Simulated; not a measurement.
# ZnSe: from supercell energies to defect levels (Hg on the Zn site)

These are results of DFT PBE, scalar-relativistic, plane waves, PAW, not measurements. Run with 420 eV cutoff, 2×2×2 k-mesh, shifted by half a step, Gaussian smearing of 0.01 eV, collinear spin in charge +1, -1 alone.

Host crystal, relaxed:

```xyz
2
Lattice="0.0000 2.8659 2.8659 2.8659 0.0000 2.8659 2.8659 2.8659 0.0000" Properties=species:S:1:pos:R:3 pbc="T T T"
Zn    0.0000    0.0000    0.0000
Se    4.2988    4.2988    4.2988
```

The Hg on the Zn site was set at (0.000, 0.000, 0.000) of the host cell, in a supercell of 32 sites (753 Å³), relaxed at fixed cell in each charge q. The host's Kohn–Sham gap is 1.15 eV and its static dielectric constant 10.8 (mean). For each charge: the supercell's free energy over the neutral one with q electrons exchanged at the valence band top, F(q) − F(0) + qE_v; the image-charge term; and the term that aligns the potential far from the defect with the host's.

Spin-orbit coupling is left out, which matters for the bands and energies of heavy elements.

| q | F(q) − F(0) + qE_v (eV) | image charge (eV) | alignment (eV) |
| --- | --- | --- | --- |
| +1 | 0.018 | 0.212 | 0.212 |
| 0 | 0.000 | 0.000 | 0.000 |
| -1 | 2.655 | 0.212 | -0.273 |

Question: Add the terms and find the levels between neighbouring charges, ε(q/q′) = [A(q′) − A(q)]/(q − q′), with and without the two corrections.

Answer: A(q): 0.442 eV for +1, 0.000 eV for 0, 2.594 eV for -1.
```tsv
level	corrected (eV over E_v)	uncorrected (eV)
(+1/0)	-0.44	-0.02
(0/-1)	2.59	2.66
```

As a check, a point charge in a simple cubic cell of this volume has q²αe²/(2εL) = 0.208 q² eV (e² = 14.40 eV Å, α = 2.837, L = 9.10 Å); the shape of the real cell can change it somewhat. The term grows as q², so it pushes donor levels down and acceptor levels up. The program doubts the alignment for q = +1, -1, so levels beside it are uncertain by about that term.

Question: Which of these charges is lowest with the Fermi level at the valence band top, at mid-gap and at the conduction band bottom?

Answer: The line A(q) + qE_F that lies lowest gives the charge: 0 at E_F = 0.00 eV, 0 at E_F = 0.58 eV, 0 at E_F = 1.15 eV. (+1/0) and (0/-1) fall outside this Kohn–Sham gap, so the change of charge isn't reached within it; the real gap is usually wider and may hold a localised level, while a level that comes from a carrier in the host's bands only marks the band edge and moves with it. In charge +1, -1 the cell has partly filled levels, from a carrier spread over the host's bands, a defect level that the small cell broadens into a band, or a degenerate defect level that the symmetric start can't split, so the levels beside it are doubtful. In charge +1 the extra carrier may sit in the host's bands, sampled away from their edge; a term of -0.44 eV would put the level beside it at that edge (it also undoes corrections that don't apply to a spread carrier) and isn't included above. In charge -1 the extra carrier may sit in the host's bands, sampled away from their edge; a term of -1.44 eV would put the level beside it at that edge (it also undoes corrections that don't apply to a spread carrier) and isn't included above. Charges beyond those computed could lie lower near the band edges.

Question: The neutral defect forms at 1.16 eV with atoms taken from and returned to the elements. What are the formation energies at those three Fermi levels, and what share of sites would hold the defect at 1200 K with E_F at mid-gap, if the host still stood at that temperature?

Answer: E_f = E_f(0) + A(q) + qE_F = 1.16, 1.16, 1.16 eV. In the dilute limit the share is exp(−E_f/k_BT) = exp(−1.161/0.1034) = 1.3×10⁻⁵, leaving out degeneracy and vibrational entropy. Both elements stand at their elemental potentials, a limit that the host or competing compounds often put out of reach. The small cell and the narrow Kohn–Sham gap leave errors of tenths of an eV or more, which change the share by orders of magnitude.

Cost: 7 of the runs behind this needed 9.8 to 83 s of wall time each (median 12 s), on 1 to 4 threads of Intel Xeon 6975P-C (Granite Rapids) or Intel Xeon Platinum 8488C (Sapphire Rapids), where recorded. For example: PBE single point, 12 s on 4 threads; PBE relaxation (3 runs), 37 to 83 s each on 4 threads. Launch command of the longest: `dft run input.yaml --threads 4 --pin off --max-ram 10240MiB --backend cpu --events-out ev --progress --plain --runs-dir out`. Each time covers all that its run computed. Some machines were shared, so the times are rough. The program was a development build.
